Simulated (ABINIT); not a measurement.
# CaF2 (Pmc2_1) in ABINIT: notebook

The runs below take CaF2 through band structure, with LDA, PBEsol.

Program: ABINIT 10.8.3 (patched build). These are calculated values, not measurements. Logs are shortened: lines on timing, memory, paths and dates and some standing lists are left out, and cuts for length are marked. The log counts tension as positive stress, the text compression.

## 1. The structure

Symmetry: Pmc2_1, No. 26, orthorhombic system. Conventional cell: a = 3.533 Å, b = 4.167 Å, c = 5.978 Å, α = 90.00°, β = 90.00°, γ = 90.00°. Around Ca (site symmetry m) lie 7 F at 2.22 to 2.44 Å. F (site symmetry m) is surrounded by 4 Ca at 2.42 to 2.44 Å and 2 F at 2.71 Å. Around F (site symmetry m) lie 3 Ca at 2.22 to 2.31 Å.

The cell comes from a database or a generator and needn't be the stable form of this composition.

## 2. Band structure, LDA

The input, run.abi:

```
ndtset 2

pp_dirpath "./"
pseudos "Ca.LDA_PW-JTH.xml, F.LDA_PW-JTH.xml"

acell 3.532502 4.167439 5.977778 Angstrom
rprim
     1.0000000000     0.0000000000     0.0000000000
     0.0000000000     1.0000000000     0.0000000000
     0.0000000000     0.0000000000     1.0000000000
ntypat 2
znucl 20 9
natom 6
typat 1 1 2 2 2 2
xcart
     0.0000000000     6.7336570757     2.2808600009
     0.0000000000     1.1416612754     7.9290416278
     3.3377306573     7.1694141907     5.4231693673
     0.0000000000     2.8888242775     3.9651138730
     0.0000000000     4.9864940735     9.6132954999
     3.3377306573     0.7059041604    11.0713509942
chkprim 0
chksymtnons 0
tolsym 1.0e-6

ecut 625.861884 eV
pawecutdg 45.0

ixc 7

occopt 3
tsmear 0.05 eV

nstep 100

iomode 3
prtwf 0
prteig 0
prtebands 0
prtden1 1
prtvha1 1
prtvclmb1 1
prtpot1 1

kptopt1 1
ngkpt1 8 7 5
nshiftk1 1
shiftk1 0.0 0.0 0.0
nband1 29
tolvrs1 1.0e-9

iscf2 -2
getden2 1
nband2 35
nbdbuf2 4
tolwfr2 1.0e-11
kptopt2 -9
ndivsm2 6
prteig2 1
prtvol2 -3
kptbounds2
     0.0000000000     0.0000000000     0.0000000000
     0.5000000000     0.0000000000     0.0000000000
     0.5000000000     0.5000000000     0.0000000000
     0.0000000000     0.5000000000     0.0000000000
     0.0000000000     0.0000000000     0.0000000000
     0.0000000000     0.0000000000     0.5000000000
     0.5000000000     0.0000000000     0.5000000000
     0.5000000000     0.5000000000     0.5000000000
     0.0000000000     0.5000000000     0.5000000000
     0.0000000000     0.0000000000     0.5000000000
```

Potentials or basis: JTH PAW LDA v2.0.

Launch:

```bash
$ abinit run.abi > log 2>&1
```

run.abo:

```text
.Version 10.8.3 of ABINIT
 DATASET    1 : space group Pm c 2_1 (# 26); Bravais oP (primitive ortho.)
================================================================================
 Values of the parameters that define the memory need for DATASET  1.
     intxc =       0    ionmov =       0      iscf =      17    lmnmax =      18
     lnmax =       6     mgfft =      50  mpssoang =       3    mqgrid =    3412
     natom =       6  nloc_mem =       2    nspden =       1   nspinor =       1
    nsppol =       1      nsym =       4    n1xccc =       1    ntypat =       2
    occopt =       3   xclevel =       1
       mpw =        3148          nfft =       54000          nkpt =          60
 PAW method is used; the additional fine FFT grid is defined by:
   mgfftf=        72    nfftf =    155520
================================================================================
================================================================================

 DATASET    2 : space group Pm c 2_1 (# 26); Bravais oP (primitive ortho.)
================================================================================
 Values of the parameters that define the memory need for DATASET  2.
     intxc =       0    ionmov =       0      iscf =      -2    lmnmax =      18
     lnmax =       6     mgfft =      50  mpssoang =       3    mqgrid =    3412
     natom =       6  nloc_mem =       2    nspden =       1   nspinor =       1
    nsppol =       1      nsym =       4    n1xccc =       1    ntypat =       2
    occopt =       3   xclevel =       1
       mpw =        3154          nfft =       54000          nkpt =          83
 PAW method is used; the additional fine FFT grid is defined by:
   mgfftf=        72    nfftf =    155520
================================================================================
================================================================================

--------------------------------------------------------------------------------
------------- Echo of variables that govern the present computation ------------
--------------------------------------------------------------------------------
 -outvars: echo values of preprocessed input variables --------
            acell      6.6754613192E+00  7.8753183564E+00  1.1296363261E+01 Bohr
              amu      4.00780000E+01  1.89984032E+01
          chkprim           0
      chksymtnons           0
             ecut      2.30000000E+01 Hartree
           getden1          0
           getden2          1
             iscf1         17
             iscf2         -2
              ixc           7
           jdtset        1    2
           kptopt1          1
           kptopt2         -9
         kptrlatt        8    0    0      0    7    0      0    0    5
          kptrlen1     5.34036906E+01
          kptrlen2     3.00000000E+01
            natom           6
            nband1         29
            nband2         35
           nbdbuf1          0
           nbdbuf2          4
           ndtset           2
           ndivsm1          0
           ndivsm2          6
            ngfft          30      36      50
          ngfftdg          45      48      72
             nkpt1         60
             nkpt2         83
            nstep         100
             nsym           4
           ntypat           2
           occopt           3
        pawecutdg      4.50000000E+01 Hartree
        prtebands           0
           prteig1          0
           prteig2          1
           prtpot1          1
           prtpot2          0
         prtvclmb1          1
         prtvclmb2          0
           prtvha1          1
           prtvha2          0
           prtvol1          0
           prtvol2         -3
            prtwf           0
           shiftk1     0.00000000E+00  0.00000000E+00  0.00000000E+00
           shiftk2     5.00000000E-01  5.00000000E-01  5.00000000E-01
          spgroup          26
           tolsym      1.00000000E-06
[... 309 lines left out ...]
================================================================================
 Non-SCF case, kpt    1 (  0.00000  0.00000  0.00000), residuals and eigenvalues=
  2.23E-12  3.33E-12  1.89E-12  1.48E-12  1.69E-12  1.26E-12  1.55E-12  1.09E-12
  1.72E-12  4.65E-12  8.34E-12  9.38E-13  4.38E-12  9.99E-13  5.23E-12  8.12E-12
  4.44E-12  6.24E-12  2.37E-12  1.88E-12  8.11E-13  8.24E-12  7.72E-12  5.71E-12
  5.08E-12  6.79E-12  9.20E-12  5.88E-12  6.88E-12  2.50E-12  4.22E-12  6.34E-10
  1.62E-09  3.13E-07  4.02E-08
 -1.3386E+00 -1.3359E+00 -7.4695E-01 -7.2724E-01 -7.1251E-01 -7.0979E-01
 -6.4804E-01 -6.4652E-01 -6.4492E-01 -6.4473E-01 -6.4054E-01 -6.2414E-01
 -9.6228E-02 -8.4968E-02 -8.3123E-02 -7.8385E-02 -6.5373E-02 -6.1371E-02
 -5.0730E-02 -3.3663E-02 -2.1081E-02 -2.0992E-02 -1.9997E-02 -1.9158E-02
  2.1339E-01  2.4975E-01  2.9626E-01  3.0989E-01  3.2696E-01  3.2915E-01
[... 971 lines left out ...]
  2.5538E-01  2.5538E-01  2.9698E-01  2.9698E-01  3.2688E-01  3.2688E-01
  3.3321E-01  3.3321E-01  3.5461E-01  3.5461E-01  3.8230E-01
 Non-SCF case, kpt   83 (  0.00000  0.00000  0.50000), residuals and eigenvalues=
  4.82E-12  9.29E-12  3.62E-12  4.14E-12  8.19E-13  1.70E-12  1.05E-12  1.73E-12
  9.38E-12  9.57E-12  7.21E-13  2.84E-12  4.04E-12  6.15E-12  1.47E-12  3.13E-12
  3.97E-12  6.93E-12  4.19E-12  4.42E-12  1.90E-12  7.95E-12  3.90E-12  2.29E-12
  9.21E-12  9.43E-12  8.15E-12  4.43E-12  3.88E-12  8.30E-12  2.10E-12  4.07E-10
  2.98E-12  1.64E-06  9.92E-12
 -1.3372E+00 -1.3372E+00 -7.3783E-01 -7.3783E-01 -7.1121E-01 -7.1121E-01
 -6.4640E-01 -6.4640E-01 -6.4495E-01 -6.4495E-01 -6.3234E-01 -6.3234E-01
 -8.0940E-02 -8.0940E-02 -7.2071E-02 -7.2071E-02 -7.2043E-02 -7.2043E-02
 -5.7586E-02 -5.7586E-02 -1.9969E-02 -1.9969E-02 -1.9275E-02 -1.9275E-02
  2.5503E-01  2.5503E-01  2.9721E-01  2.9721E-01  3.2638E-01  3.2638E-01
  3.3314E-01  3.3314E-01  3.5454E-01  3.5455E-01  3.8251E-01

--- !ResultsGS
iteration_state: {dtset: 2, }
comment   : Summary of ground state results
lattice_vectors:
- [  6.6754613,   0.0000000,   0.0000000, ]
- [  0.0000000,   7.8753184,   0.0000000, ]
- [  0.0000000,   0.0000000,  11.2963633, ]
lattice_lengths: [   6.67546,    7.87532,   11.29636, ]
lattice_angles: [ 90.000,  90.000,  90.000, ] # degrees, (23, 13, 12)
lattice_volume:   5.9386544E+02
convergence: {deltae:  0.000E+00, res2:  0.000E+00, residm:  9.988E-12, diffor:  0.000E+00, }
etotal    :  -1.72157002E+02
entropy   :   0.00000000E+00
fermie    :   5.74154969E-02
cartesian_stress_tensor: null
pressure_GPa: null
xred      :
- [  0.0000E+00,   8.5503E-01,   2.0191E-01, Ca]
- [  0.0000E+00,   1.4497E-01,   7.0191E-01, Ca]
- [  5.0000E-01,   9.1036E-01,   4.8008E-01,  F]
- [  0.0000E+00,   3.6682E-01,   3.5101E-01,  F]
- [  0.0000E+00,   6.3318E-01,   8.5101E-01,  F]
- [  5.0000E-01,   8.9635E-02,   9.8008E-01,  F]
cartesian_forces: null
force_length_stats: {min: null, max: null, mean: null, }
...

 Integrated electronic density in atomic spheres:
 ------------------------------------------------
 Atom  Sphere_radius  Integrated_density
    1        1.91415          7.39383418
    2        1.91415          7.39383418
    3        1.40289          5.63512078
    4        1.40289          5.64884768
    5        1.40289          5.64884768
    6        1.40289          5.63512078

================================================================================

 ----iterations are completed or convergence reached----

 Mean square residual over all n,k,spin=   46.546E-13; max=  99.880E-13
 reduced coordinates (array xred) for    6 atoms
       0.000000000000      0.855032999422      0.201910999520
       0.000000000000      0.144966999901      0.701910999520
       0.500000000000      0.910364999384      0.480080999339
       0.000000000000      0.366819999752      0.351007999423
       0.000000000000      0.633179999572      0.851007999423
       0.500000000000      0.089634999939      0.980080999339

 cartesian coordinates (angstrom) at end:
    1      0.00000000000000     3.56329786807879     1.20697913088646
    2      0.00000000000000     0.60414112910228     4.19586813088646
    3      1.76625100000000     3.79389060266920     2.86981763606430
    4      0.00000000000000     1.52869997294569     2.09824789677227
    5      0.00000000000000     2.63873902423538     5.08713689677227
    6      1.76625100000000     0.37354839451188     5.85870663606430
 length scales=  6.675461319221  7.875318356427 11.296363261477 bohr
              =  3.532502000000  4.167439000000  5.977778000000 angstroms
 Eigenvalues (hartree) for nkpt=  83  k points:
 kpt#   1, nband= 35, wtk=  1.00000, kpt=  0.0000  0.0000  0.0000 (reduced coord)
  -1.33857   -1.33589   -0.74695   -0.72724   -0.71251   -0.70979   -0.64804   -0.64652
  -0.64492   -0.64473   -0.64054   -0.62414   -0.09623   -0.08497   -0.08312   -0.07839
  -0.06537   -0.06137   -0.05073   -0.03366   -0.02108   -0.02099   -0.02000   -0.01916
   0.21339    0.24975    0.29626    0.30989    0.32696    0.32915    0.33247    0.34601
   0.35375    0.37182    0.38432
 kpt#   2, nband= 35, wtk=  1.00000, kpt=  0.0500  0.0000  0.0000 (reduced coord)
  -1.33855   -1.33587   -0.74665   -0.72751   -0.71266   -0.70986   -0.64804   -0.64651
  -0.64496   -0.64469   -0.64031   -0.62447   -0.09595   -0.08465   -0.08293   -0.07814
  -0.06576   -0.06128   -0.05088   -0.03383   -0.02299   -0.02122   -0.02000   -0.01864
   0.21546    0.25093    0.29587    0.31034    0.32760    0.32944    0.33261    0.34518
   0.35366    0.36958    0.38429
 kpt#   3, nband= 35, wtk=  1.00000, kpt=  0.1000  0.0000  0.0000 (reduced coord)
  -1.33848   -1.33582   -0.74573   -0.72833   -0.71304   -0.71008   -0.64800   -0.64650
  -0.64564   -0.64417   -0.63960   -0.62542   -0.09520   -0.08366   -0.08240   -0.07745
  -0.06683   -0.06102   -0.05137   -0.03430   -0.02575   -0.02272   -0.02156   -0.01750
   0.22148    0.25439    0.29479    0.31158    0.32952    0.32960    0.33278    0.34391
[... 467 lines left out ...]
   0.25634    0.25634    0.29629    0.29629    0.32848    0.32848    0.33340    0.33340
   0.35480    0.35480    0.38173
 kpt#  82, nband= 35, wtk=  1.00000, kpt=  0.0000  0.0556  0.5000 (reduced coord)
  -1.33723   -1.33723   -0.73795   -0.73795   -0.71155   -0.71155   -0.64639   -0.64639
  -0.64480   -0.64480   -0.63194   -0.63194   -0.08145   -0.08145   -0.07197   -0.07197
  -0.07165   -0.07165   -0.05719   -0.05719   -0.02019   -0.02019   -0.01972   -0.01972
   0.25538    0.25538    0.29698    0.29698    0.32688    0.32688    0.33321    0.33321
   0.35461    0.35461    0.38230
 kpt#  83, nband= 35, wtk=  1.00000, kpt=  0.0000  0.0000  0.5000 (reduced coord)
  -1.33724   -1.33724   -0.73783   -0.73783   -0.71121   -0.71121   -0.64640   -0.64640
  -0.64495   -0.64495   -0.63234   -0.63234   -0.08094   -0.08094   -0.07207   -0.07207
  -0.07204   -0.07204   -0.05759   -0.05759   -0.01997   -0.01997   -0.01928   -0.01928
   0.25503    0.25503    0.29721    0.29721    0.32638    0.32638    0.33314    0.33314
   0.35454    0.35455    0.38251

== END DATASET(S) ==============================================================
================================================================================

 -outvars: echo values of variables after computation  --------
            acell      6.6754613192E+00  7.8753183564E+00  1.1296363261E+01 Bohr
           etotal1    -1.7215700190E+02
            fcart1    -0.0000000000E+00  1.0199136076E-03  5.1988450746E-04
                      -0.0000000000E+00 -1.0199136076E-03  5.1988450746E-04
                      -0.0000000000E+00  3.6996692267E-03 -1.4040382841E-03
                      -0.0000000000E+00 -1.8649553704E-03  8.8415377666E-04
                      -0.0000000000E+00  1.8649553704E-03  8.8415377666E-04
                      -0.0000000000E+00 -3.6996692267E-03 -1.4040382841E-03
           strten1     2.2761320308E-04  2.8005307319E-04  2.8221881809E-04
                       0.0000000000E+00  0.0000000000E+00  0.0000000000E+00
           xangst      0.0000000000E+00  3.5632978681E+00  1.2069791309E+00
                       0.0000000000E+00  6.0414112910E-01  4.1958681309E+00
                       1.7662510000E+00  3.7938906027E+00  2.8698176361E+00
                       0.0000000000E+00  1.5286999729E+00  2.0982478968E+00
                       0.0000000000E+00  2.6387390242E+00  5.0871368968E+00
                       1.7662510000E+00  3.7354839451E-01  5.8587066361E+00
             xred      0.0000000000E+00  8.5503299942E-01  2.0191099952E-01
                       0.0000000000E+00  1.4496699990E-01  7.0191099952E-01
                       5.0000000000E-01  9.1036499938E-01  4.8008099934E-01
                       0.0000000000E+00  3.6681999975E-01  3.5100799942E-01
                       0.0000000000E+00  6.3317999957E-01  8.5100799942E-01
                       5.0000000000E-01  8.9634999939E-02  9.8008099934E-01
 Calculation completed.
```

It took 6.6 min on 1 thread of Arm Neoverse V2, shared host; peak memory 0.24 GiB.

What came out:

```yaml
Free_energy: -4684.6307 eV
Pressure: -7.7 GPa
Largest_force: 0.203 eV/Å
Band_gap_on_the_k_mesh: 5.95 eV, indirect (least direct gap 6.33 eV)
Band_gap_along_the_path: 5.93 eV, indirect (least direct gap 6.33 eV)
Valence_electrons_inside_the_program's_atomic_spheres: Ca 7.39; F 5.64, 5.65
```

Forces on the atoms (eV/Å):
```
Ca   0.000  0.052  0.027
Ca   0.000 -0.052  0.027
F    0.000  0.190 -0.072
F    0.000 -0.096  0.045
F    0.000  0.096  0.045
F    0.000 -0.190 -0.072
```

Levels at the corners of the path, in eV from the valence-band top:
```csv
point,band 21,band 22,band 23,band 24,band 25,band 26,band 27,band 28
Γ,-0.45,-0.44,-0.42,-0.39,5.93,6.92,8.19,8.56
X,-1.02,-0.87,-0.75,-0.47,7.79,7.94,8.27,8.66
S,-0.96,-0.86,-0.30,0.00,7.57,8.18,8.21,8.68
Y,-0.93,-0.81,-0.52,-0.52,6.60,7.52,7.81,8.52
Γ,-0.45,-0.44,-0.42,-0.39,5.93,6.92,8.19,8.56
Z,-0.42,-0.42,-0.40,-0.40,7.07,7.07,8.21,8.21
U,-1.07,-1.07,-0.62,-0.62,7.88,7.88,8.80,8.80
R,-0.95,-0.95,-0.11,-0.11,7.97,7.97,8.26,8.26
T,-0.63,-0.63,-0.63,-0.63,7.21,7.21,8.04,8.04
Z,-0.42,-0.42,-0.40,-0.40,7.07,7.07,8.21,8.21
```

[end of part 1 of 2]
